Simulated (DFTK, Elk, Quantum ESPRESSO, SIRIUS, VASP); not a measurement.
# HgTe: energy against volume and a worked fit

The structure is cubic, space group F-43m (No. 216). Conventional cell: a = 6.429 Å, b = 6.429 Å, c = 6.429 Å, α = 90.00°, β = 90.00°, γ = 90.00°. Hg (site symmetry -43m) has 4 Te at 2.78 Å as nearest neighbours. Te (site symmetry -43m) has 4 Hg at 2.78 Å as nearest neighbours.

The cell was scaled at fixed shape and fractions and run with VASP, PBE PAW files Hg, Te, 520 eV; PBEsol, k mesh 7 × 7 × 7 on the cell of 2 atoms, fermi-dirac occupations of 0.05 eV, no spin polarisation, no spin-orbit coupling. The potentials were made for PBE. Energies are those that the program minimises, any entropy of the smearing included. For a metal such a mesh isn't converged to the digits shown.

| V (Å³/atom) | energy over the lowest row (meV/atom) |
| --- | --- |
| 31.2225 | 53.97 |
| 31.8868 | ? |
| 32.5512 | 18.35 |
| 33.2155 | 8.11 |
| 33.8798 | 2.14 |
| 34.5441 | 0.00 |
| 35.2084 | 1.24 |

Q: Fit the third-order Birch-Murnaghan form, give V0, B0 and B′, and predict the energy left open.

A: With y = (V0/V)^(2/3), E = E0 + (9 V0 B0/16) [(y - 1)³ B′ + (y - 1)² (6 - 4y)]. Least squares through the rows shown give V0 = 34.6204 Å³/atom, E0 = -0.02 meV, B0 = 41.94 GPa (1 eV/Å³ = 160.218 GPa) and B′ = 5.17, with a largest miss of 0.01 meV. At V = 31.8868 the form with these constants gives 33.44 meV; the run gave 33.44 meV an atom. Other set-ups at this level, from all their volumes (Å³/atom, GPa): DFTK, PseudoDojo SR PBEsol 0.4.1 standard (PBEsol): V0 34.549, B0 42.16; Elk, all-electron APW+lo, large basis: V0 34.535, B0 42.03; Quantum ESPRESSO, PseudoDojo 0.4.1 SR PBEsol standard: V0 34.541, B0 42.18; SIRIUS, PseudoDojo 0.4.1 PBEsol standard (scalar relativistic): V0 34.550, B0 42.16.

The minimum lies at a larger volume than that of the listed cell, so the tabulated Hg–Te distance belongs to a slightly compressed crystal. The low bulk modulus fits an open tetrahedral network of long, polar covalent bonds, in which the Hg 6s shell, though relativistically contracted and lowered in energy, takes a main part through its mixing with Te 5p. Compression raises the energy faster than a harmonic curve would, as overlap repulsion, including that from the filled Hg 5d shell, grows steeply at short distance.

The recovered energy at 31.8868 Å³/atom confirms a smooth curve, but it is an interpolation; with a single row beyond the minimum, B′ rests mostly on the compressed side. The other set-ups, all-electron included, cluster at a slightly smaller volume and higher stiffness, so the small offset probably stems from the PAW description of the cores. HgTe is known to leave the zinc-blende structure under modest pressure, so the most compressed rows probably describe a metastable lattice, and the fit can't locate that transition.

Wall-clock times with 2 atoms in the input: PBEsol equation of state in Quantum ESPRESSO, 7 min on one thread. The hosts were shared, so the times are rough. The version of Quantum ESPRESSO was 7.5.
